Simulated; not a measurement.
# ScCuO2 (P1): convergence with scf convergence dr2 threshold

Aim: find how far scf convergence dr2 threshold must go before the results for ScCuO2 settle, at PBE. This setting moves, with any that are tied to it; all else stays.

All numbers are computed with an electronic-structure code; they aren't measurements. Logs are shortened: lines on timing, memory, paths and dates and some standing lists are left out, and cuts for length are marked.

## Step 1: The cell of the first run

The typed cell holds 4 atoms: a = 5.991 Å, b = 5.991 Å, c = 5.991 Å, α = 31.13°, β = 31.13°, γ = 31.13°.

The cell isn't the ideal one: atoms moved at random, drawn with an rms of 0.05 Å.

## Step 2: With scf convergence dr2 threshold 0.01

Contents of input.yaml:

```yaml
crystal:
  lattice:
    - [1.60775, 0.9282348953, 5.6963333333]
    - [-1.60775, 0.9282348953, 5.6963333333]
    - [0.0, -1.8564697906, 5.6963333333]
  atoms:
    - { symbol: Cu, position: [0.00401, -0.00243, 0.000233] }
    - { symbol: Sc, position: [0.484508, 0.513806, 0.499034] }
    - { symbol: O, position: [0.886042, 0.891724, 0.891803] }
    - { symbol: O, position: [0.107715, 0.105919, 0.099455] }
hamiltonian:
  xc: pbe
  pseudopotentials: { kind: nc }
kpoints:
  mp_grid: { grid: [7, 7, 7] }
scf:
  occupations: { method: gaussian, width: 0.05 }
  convergence: { dr2_threshold: 0.01 }
output:
  forces: true
  stress: true
  eigenvalues: true
```

Potentials or basis: NC with PseudoDojo standard (PBE files).

Launch:

```
dft run input.yaml --threads 2 --pin off --max-ram 5632MiB --backend cpu --events-out ev --progress --plain --runs-dir out
```

It took 75 s on 2 threads of Intel Xeon at 2.50GHz (Skylake/Cascade Lake), shared host; peak memory 0.88 GiB.

What came out:

* Free energy: -7413.4576 eV
* Pressure: 3.5 GPa
* Largest force: 1.510 eV/Å
* Band gap on the k mesh: 2.34 eV, indirect (least direct gap 2.45 eV)

## Step 3: With scf convergence dr2 threshold 0.001

Changes to input.yaml since step 2:

```diff
@@ -17,3 +17,3 @@
   occupations: { method: gaussian, width: 0.05 }
-  convergence: { dr2_threshold: 0.01 }
+  convergence: { dr2_threshold: 0.001 }
 output:
```

Potentials or basis: NC with PseudoDojo standard (PBE files).

Launch:

```
dft run input.yaml --threads 2 --pin off --max-ram 5632MiB --backend cpu --events-out ev --progress --plain --runs-dir out
```

It took 72 s on 2 threads of Intel Xeon at 2.50GHz (Skylake/Cascade Lake), shared host; peak memory 0.88 GiB.

What came out:

```yaml
Free_energy: -7413.4588 eV
Pressure: 3.6 GPa
Largest_force: 1.515 eV/Å
Band_gap_on_the_k_mesh: 2.35 eV, indirect (least direct gap 2.47 eV)
```

## Step 4: With scf convergence dr2 threshold 0.0001

Changes to input.yaml since step 3:

```diff
@@ -17,3 +17,3 @@
   occupations: { method: gaussian, width: 0.05 }
-  convergence: { dr2_threshold: 0.001 }
+  convergence: { dr2_threshold: 0.0001 }
 output:
```

Launch:

```
dft run input.yaml --threads 2 --pin off --max-ram 5632MiB --backend cpu --events-out ev --progress --plain --runs-dir out
```

Run time: 72 s. Hardware: 2 threads of Intel Xeon at 2.50GHz (Skylake/Cascade Lake), shared host; peak memory 0.88 GiB.

Results:

```yaml
Free_energy: -7413.4589 eV
Pressure: 3.6 GPa
Largest_force: 1.516 eV/Å
Band_gap_on_the_k_mesh: 2.36 eV, indirect (least direct gap 2.48 eV)
```

## Step 5: With scf convergence dr2 threshold 1e-05

Changes to input.yaml since step 4:

```diff
@@ -17,3 +17,3 @@
   occupations: { method: gaussian, width: 0.05 }
-  convergence: { dr2_threshold: 0.0001 }
+  convergence: { dr2_threshold: 1.0e-05 }
 output:
```

Launch:

```
dft run input.yaml --threads 2 --pin off --max-ram 5632MiB --backend cpu --events-out ev --progress --plain --runs-dir out
```

Run time: 67 s. Hardware: 2 threads of Intel Xeon at 2.50GHz (Skylake/Cascade Lake), shared host; peak memory 0.88 GiB.

Results:

```
Free energy            : -7413.4589 eV
Pressure               : 3.6 GPa
Largest force          : 1.516 eV/Å
Band gap on the k mesh : 2.36 eV, indirect (least direct gap 2.48 eV)
```

## Step 6: With scf convergence dr2 threshold 1e-06

Changes to input.yaml since step 5:

```diff
@@ -17,3 +17,3 @@
   occupations: { method: gaussian, width: 0.05 }
-  convergence: { dr2_threshold: 1.0e-05 }
+  convergence: { dr2_threshold: 1.0e-06 }
 output:
```

Potentials or basis: NC with PseudoDojo standard (PBE files).

Launch:

```
dft run input.yaml --threads 2 --pin off --max-ram 5632MiB --backend cpu --events-out ev --progress --plain --runs-dir out
```

Run time: 84 s. Hardware: 2 threads of Intel Xeon at 2.50GHz (Skylake/Cascade Lake), shared host; peak memory 0.89 GiB.

It converged, with:

```
Free energy            : -7413.4589 eV
Pressure               : 3.6 GPa
Largest force          : 1.516 eV/Å
Band gap on the k mesh : 2.36 eV, indirect (least direct gap 2.48 eV)
```

## Step 7: With scf convergence dr2 threshold 1e-07

Changes to input.yaml since step 6:

```diff
@@ -17,3 +17,3 @@
   occupations: { method: gaussian, width: 0.05 }
-  convergence: { dr2_threshold: 1.0e-06 }
+  convergence: { dr2_threshold: 1.0e-07 }
 output:
```

Launch:

```
dft run input.yaml --threads 2 --pin off --max-ram 5632MiB --backend cpu --events-out ev --progress --plain --runs-dir out
```

Run time: 69 s. Hardware: 2 threads of Intel Xeon at 2.50GHz (Skylake/Cascade Lake), shared host; peak memory 0.88 GiB.

It converged, with:

- Free energy: -7413.4589 eV
- Pressure: 3.6 GPa
- Largest force: 1.516 eV/Å
- Band gap on the k mesh: 2.36 eV, indirect (least direct gap 2.48 eV)

## Step 8: With scf convergence dr2 threshold 1e-09

Changes to input.yaml since step 7:

```diff
@@ -17,3 +17,3 @@
   occupations: { method: gaussian, width: 0.05 }
-  convergence: { dr2_threshold: 1.0e-07 }
+  convergence: { dr2_threshold: 1.0e-09 }
 output:
```

Launch:

```
dft run input.yaml --threads 2 --pin off --max-ram 5632MiB --backend cpu --events-out ev --progress --plain --runs-dir out
```

It took 74 s on 2 threads of Intel Xeon at 2.50GHz (Skylake/Cascade Lake), shared host; peak memory 0.88 GiB.

Results (log left out):

- Free energy: -7413.4589 eV
- Pressure: 3.6 GPa
- Largest force: 1.516 eV/Å
- Band gap on the k mesh: 2.36 eV, indirect (least direct gap 2.48 eV)

## Step 9: With scf convergence dr2 threshold 1e-11

Changes to input.yaml since step 8:

```diff
@@ -17,3 +17,3 @@
   occupations: { method: gaussian, width: 0.05 }
-  convergence: { dr2_threshold: 1.0e-09 }
+  convergence: { dr2_threshold: 1.0e-11 }
 output:
```

Potentials or basis: NC with PseudoDojo standard (PBE files).

Launch:

```
dft run input.yaml --threads 2 --pin off --max-ram 5632MiB --backend cpu --events-out ev --progress --plain --runs-dir out
```

Output:

```text
Warning: RAYON_NUM_THREADS=2 ignored (pool sized by the plan → 2); use --threads N
basis.fft_grid_basis auto: the FFT boxes are laid along the combinations [[1, 0, -1], [0, 1, -1], [0, 0, 1]] of the cell's own vectors, 3.216, 3.216 and 5.991 Å long. The dense box has 40×40×72 points. Along the cell's own vectors, as sized, it would have 72×72×72, 3.24 times as many. basis.fft_grid_basis: typed keeps the cell's own vectors: state it where this run's energies or levels are differenced outside the engine with another run's, or held beside a run that keeps those vectors.
Engine: dft, x86_64-unknown-linux-gnu
Pseudopotentials: kind: nc
Pseudopotential: Cu, nc, valence charge 19, recommended cutoff 1251.723767 eV (normal), Cu.nc.paw
Pseudopotential: Sc, nc, valence charge 11, recommended cutoff 1061.244064 eV (normal), Sc.nc.paw (PseudoDojo's, or run here from an input of PseudoDojo's: the run reads no file of this project's for it)
Pseudopotential: O, nc, valence charge 6, recommended cutoff 1240 eV (normal), O.nc.paw
Functional definition: PBE
  parameter kappa = 0.804
  parameter beta = 0.06672455060314922
  exchange = pbe_x(kappa = kappa, mu = beta*pi^2/3)
  correlation = pbe_c(beta = beta)
Crystal: 4 atoms, lattice volume = 51.006 Å³
Basis set: ecut = 1251.723767 eV, 5163 PW (Γ), FFT grids on a1−a3, a2−a3, a3, exchange–correlation on 80×80×144 points (8 copies of the dense FFT grid, shifted against one another)
Bands: 26, of which v1, the nominal top of the filled ones, is band 21 counted from 1 (20 counted from 0)
Symmetry: 1 space group operations
Space group: P1 (ITA 1), of the structure as read, at distance tolerance 3.7e-5 Å
k-points: 172 of 343 (time reversal used)
Non-local potential: Cu, projectors of the file, l = 0: 2, l = 1: 2, l = 2: 2, l = 3: 1
Non-local potential: Sc, projectors of the file, l = 0: 2, l = 1: 2, l = 2: 2
Non-local potential: O, projectors of the file, l = 0: 2, l = 1: 2, l = 2: 1
Initial density: superposition of atomic densities (chi_scale 0.1, normalization cell, long waves kept (reshape's long-wave potential 0.16 eV rms))
Initial wavefunctions: pseudopotential atomic-orbital guess
Functional: x = pbe(κ = 0.804, μ = 0.2195149727645171), c = pbe(β = 0.06672455060314922)
SCF iter   1: F=—  HF=-7413.687002 eV  |F-HF|=—  |Δ(HF+E_count)|=         —  Δρ=7.03e-2  dr2=1.12e0  ethr=3.10e-3  ⟨swp⟩=6.2  Hψ=18436  notcnv=0
preconditioner: auto → none  [insulator: Δε(μ)=2.211 eV  Ē_g=13.283 eV  σ=0.050 eV  W_gap=1.00  n_scr=16 (ndim 8)  ℏωp=29.4 eV  f_vac=0.000  D(μ)=0.00/eV (n_scr^D=0)  ε∞_Penn≈5.9]
SCF iter   2: F=—  HF=-7413.494844 eV  |F-HF|=—  |Δ(HF+E_count)|=   1.92e-1  Δρ=4.07e-2  dr2=3.40e-1  ethr=2.66e-3  ⟨swp⟩=4.0  Hψ=10663  notcnv=0  defer=172
SCF iter   3: F=—  HF=-7413.474197 eV  |F-HF|=—  |Δ(HF+E_count)|=   2.06e-2  Δρ=2.35e-2  dr2=1.53e-1  ethr=8.10e-4  ⟨swp⟩=2.2  Hψ=6939  notcnv=0
automatic band count: iteration 3 solves 25 bands in place of 26: the levels show a gap, and the empty bands left out lie too high to hold charge; the band table lists the bands solved (type scf.n_extra_bands for more)
SCF iter   4: F=—  HF=-7413.461845 eV  |F-HF|=—  |Δ(HF+E_count)|=   1.24e-2  Δρ=8.97e-3  dr2=3.15e-2  ethr=3.63e-4  ⟨swp⟩=2.2  Hψ=7770  notcnv=0
SCF iter   5: F=—  HF=-7413.458287 eV  |F-HF|=—  |Δ(HF+E_count)|=   3.56e-3  Δρ=3.15e-3  dr2=3.34e-3  ethr=7.51e-5  ⟨swp⟩=2.0  Hψ=6927  notcnv=0
SCF iter   6: F=—  HF=-7413.458440 eV  |F-HF|=—  |Δ(HF+E_count)|=   1.53e-4  Δρ=9.26e-4  dr2=2.12e-4  ethr=7.96e-6  ⟨swp⟩=2.0  Hψ=6126  notcnv=0
SCF iter   7: F=—  HF=-7413.458561 eV  |F-HF|=—  |Δ(HF+E_count)|=   1.21e-4  Δρ=1.99e-4  dr2=5.49e-6  ethr=5.05e-7  ⟨swp⟩=2.0  Hψ=6595  notcnv=0
SCF iter   8: F=—  HF=-7413.458572 eV  |F-HF|=—  |Δ(HF+E_count)|=   1.13e-5  Δρ=6.89e-5  dr2=9.77e-7  ethr=1.31e-8  ⟨swp⟩=2.0  Hψ=7195  notcnv=0
SCF iter   9: F=—  HF=-7413.458876 eV  |F-HF|=—  |Δ(HF+E_count)|=   3.04e-4  Δρ=4.81e-5  dr2=1.07e-6  ethr=2.33e-9  ⟨swp⟩=3.1  Hψ=7545  notcnv=0
SCF iter  10: F=—  HF=-7413.458876 eV  |F-HF|=—  |Δ(HF+E_count)|=   1.86e-7  Δρ=1.21e-5  dr2=1.25e-8  ethr=2.33e-9  ⟨swp⟩=2.2  Hψ=6434  notcnv=0
SCF iter  11: F=—  HF=-7413.458876 eV  |F-HF|=—  |Δ(HF+E_count)|=   2.14e-8  Δρ=2.61e-6  dr2=1.42e-9  ethr=2.98e-11  ⟨swp⟩=3.0  Hψ=7579  notcnv=0
SCF iter  12: F=—  HF=-7413.458876 eV  |F-HF|=—  |Δ(HF+E_count)|=  2.37e-10  Δρ=1.43e-6  dr2=5.91e-10  ethr=3.39e-12  ⟨swp⟩=2.0  Hψ=7142  notcnv=0
SCF iter  13: F=—  HF=-7413.458876 eV  |F-HF|=—  |Δ(HF+E_count)|=  7.09e-11  Δρ=5.67e-7  dr2=6.72e-11  ethr=1.41e-12  ⟨swp⟩=2.0  Hψ=6013  notcnv=0
SCF iter  14: F=-7413.458876 eV  HF=-7413.458876 eV  |F-HF|=0.00e0  |Δ(HF+E_count)|=  1.82e-12  Δρ=1.43e-7  dr2=2.52e-12  ethr=1.00e-12  ⟨swp⟩=7.0  Hψ=22451  notcnv=0
SCF 1 converged in 14 iterations: F = -7413.458876 eV  dr2 = 2.52e-12
SCF converged after 14 iterations
Free energy (F): -7413.458876 eV
Harris-Foulkes:  -7413.458876 eV  (|F-HF|=0.00e0)
Internal energy: -7413.458876 eV  (E = F + TS)
E sigma→0 (E₀):  -7413.458876 eV
Fermi energy:    10.732794 eV
--- Per-component energies (eV) ---
  E_band       = -623.485963
  E_kinetic    = 3492.906132
  E_local      = -7029.955074  (includes V_loc(G=0)·N_el)
  E_nonlocal   = -1010.334661
  E_hartree    = 2533.646761
  E_xc         = -1113.465403
  E_vxc        = -1143.395902  (∫ρ·V_xc dr)
  E_ewald      = -4286.256631
  E_smearing   = -0.000000  (= −TS)
  E_closure    = 0.000000  (closes the sum)
  Σ components = -7413.458876   (vs F -7413.458876, Δ=0.00e0)
--- Forces (eV/Å), atoms counted from 1 ---
  atom   1  Cu    -0.03664789    -0.00053314    -1.51584163
  atom   2  Sc     0.30201715     0.01354196    -0.25535146
  atom   3  O     -0.10415333     0.05907773     0.82419747
  atom   4  O     -0.16121596    -0.07208653     0.94699593
  max |Σ_I F_I| component: 3.13e-7 eV/Å
--- Stress (GPa, compression-positive) ---
        3.051034       0.058913       0.124243
        0.058913       3.280916       0.433634
        0.124243       0.433634       4.609913
  P = ⅓ Tr σ = 3.6473 GPa (36.473 kbar)
--- Band table (eV; the first three rows and the last of 172) ---
  k-point 0: bands = ["-101.5944", "-59.2093", "-58.8771", "-58.8765", "-39.1307", "-17.9329", "-17.5691", "-17.5654", "-9.0539", "-7.7679", "3.0043", "5.1492", "5.1629", "6.3922", "6.7971", "7.4360", "7.4474", "8.3610", "8.3612", "8.7130", "8.7184", "12.0547", "13.0322", "13.0596", "13.9188"]
  k-point 1: bands = ["-101.5943", "-59.2093", "-58.8776", "-58.8770", "-39.1190", "-17.9018", "-17.6930", "-17.5887", "-8.8584", "-7.8585", "3.2329", "4.8736", "5.2811", "6.3435", "6.7424", "7.2081", "7.4684", "8.3340", "8.4447", "8.7451", "8.7796", "12.3268", "12.9603", "13.3450", "13.8968"]
  k-point 2: bands = ["-101.5942", "-59.2091", "-58.8791", "-58.8776", "-39.0924", "-17.9702", "-17.8224", "-17.6344", "-8.4537", "-8.0337", "3.7618", "4.6156", "5.4861", "5.5854", "6.6631", "6.7338", "7.8134", "8.4779", "8.6259", "8.8996", "8.9348", "12.6063", "13.1098", "13.7207", "13.8515"]
  k-point 171: bands = ["-101.5942", "-59.2090", "-58.8809", "-58.8775", "-39.0713", "-18.1682", "-17.7660", "-17.6670", "-8.3728", "-7.9370", "4.0896", "4.3957", "5.5686", "5.8609", "5.9568", "6.2547", "7.8717", "8.7769", "8.9249", "9.0843", "9.4420", "11.9364", "13.4338", "13.9544", "14.1067"]
```

It took 88 s on 2 threads of Intel Xeon at 2.50GHz (Skylake/Cascade Lake), shared host; peak memory 0.88 GiB.

Results:

| Quantity | Value |
| --- | --- |
| Free energy | -7413.4589 eV |
| Pressure | 3.6 GPa |
| Largest force | 1.516 eV/Å |
| Band gap on the k mesh | 2.36 eV, indirect (least direct gap 2.48 eV) |

## Step 10: The series at a glance

```tsv
scf convergence dr2 threshold	energy less the tightest run, at zero smearing (meV/atom)	pressure (GPa)	largest force (eV/Å)	gap on the mesh (eV)	SCF cycles	CPU time (s)	peak memory (GiB)
0.01	0.31	3.48	1.510	2.337	5	150	0.88
0.001	0.01	3.63	1.515	2.353	6	140	0.88
0.0001	0.00	3.65	1.516	2.360	8	140	0.88
1e-05	0.00	3.65	1.516	2.360	8	130	0.88
1e-06	0.00	3.65	1.516	2.360	10	170	0.89
1e-07	0.00	3.65	1.516	2.360	10	140	0.88
1e-09	0.00	3.65	1.516	2.360	12	150	0.88
1e-11	0.00	3.65	1.516	2.360	14	170	0.88
```

Against the tightest run, the energy stays within 1 meV/atom from 0.01 on; the pressure stays within 0.1 GPa from 0.001 on; the largest force stays within 0.005 eV/Å from 0.001 on; the gap on the mesh stays within 0.01 eV from 0.001 on. The tightest run that finished is the yardstick and may itself not be fully converged.

Caveats: odd divisions of the mesh miss points on the zone boundary, where band edges often lie, so the gap on the mesh can be too wide.
